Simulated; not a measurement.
Runs of the program on HgSe. The structure is cubic, space group Fm-3m (No. 225). Conventional cell: a = 5.809 Å, b = 5.809 Å, c = 5.809 Å, α = 90.00°, β = 90.00°, γ = 90.00°. Around Hg (site symmetry m-3m) lie 6 Se at 2.90 Å. Se (site symmetry m-3m) has 6 Hg at 2.90 Å as nearest neighbours. Measurements of this composition are mostly on another form, of space group No. 216.

| task | level | spin | cell | k mesh | smearing | points for each segment of the path | gap on the mesh (eV) | pressure (GPa) | relaxed volume (Å³/atom) |
| --- | --- | --- | --- | --- | --- | --- | --- | --- | --- |
| band structure | LDA | off | as given | 8 × 8 × 8 | fermi-dirac 0.05 eV | 14 | none | -6.3 | - |
| single point | PBE | off | as given | 8 × 8 × 8 | fermi-dirac 0.05 eV | - | none | -0.4 | - |
| single point | PBE | off | as given | 8 × 8 × 8 | gaussian 0.011 eV | - | none | -0.4 | - |
| band structure | PBEsol | SOC, no magnetisation | as given | 6 × 6 × 6 | fermi-dirac 0.05 eV | 14 | none | -5.0 | - |
| relaxation of cell and atoms | PBE | off | relaxed | 8 × 8 × 8 | fermi-dirac 0.05 eV | - | none | 0.0 | 24.33 |
| band structure | PBEsol | off | as given | 8 × 8 × 8 | fermi-dirac 0.05 eV | 14 | none | (a) | - |
| band structure | RPBE | off | as given | 8 × 8 × 8 | fermi-dirac 0.05 eV | 14 | none | (b) | - |
| relaxation of cell and atoms | RPBE | off | relaxed | 8 × 8 × 8 | fermi-dirac 0.05 eV | - | none | 0.0 | 25.38 |
| band structure | revPBE | off | as given | 8 × 8 × 8 | fermi-dirac 0.05 eV | 14 | none | 1.2 | - |
| band structure | PBE | SOC, no magnetisation | as given | 6 × 6 × 6 | fermi-dirac 0.05 eV | 14 | none | -1.1 | - |
| relaxation of cell and atoms | PBEsol | off | relaxed | 8 × 8 × 8 | fermi-dirac 0.05 eV | - | none | 0.0 | 22.80 |
| band structure | PBE | off | as given | 8 × 8 × 8 | fermi-dirac 0.05 eV | 14 | none | -0.4 | - |

Alike in all rows: potentials or basis built-in PAW; cutoff (eV) 420.

Task: Fill in the values left out.

Result: (a) -4.3; (b) 1.8.

Caveats: the PAW data sets come from PBE, with cores solved anew for the run's functional, which leaves a small shift of forces and pressure (some runs); spin-orbit coupling is left out, which moves the levels of the heavy elements (some runs); the plane-wave basis is chosen anew once the cell has moved, so the energies of steps on either side of that aren't comparable (some runs).

A k mesh can miss the band edges, and rows without SOC leave out spin-orbit coupling on Hg, Se.

A gap of «none» marks a metal or a gap under the smearing width.

Time and hardware: 12 timed runs behind this (inputs of 2 atoms) needed 0.82 to 34 s of wall time each (median 3.4 s), on 2 threads of Arm Neoverse V1 or Arm Neoverse V2. For example: PBE single point (2 runs), 0.82 to 1.1 s each; revPBE band structure, 2.9 s; PBEsol band structure, 3 s; PBE cell relaxation, 4.1 s; PBEsol cell relaxation, 5.7 s; PBEsol band structure with spin-orbit coupling, 34 s. Launch command: `dft run input.yaml --threads 2 --pin off --max-ram 5632MiB --backend cpu --events-out ev --progress --plain --runs-dir out`. Each time covers all that its run computed. The hosts were shared, and the program was a development build.
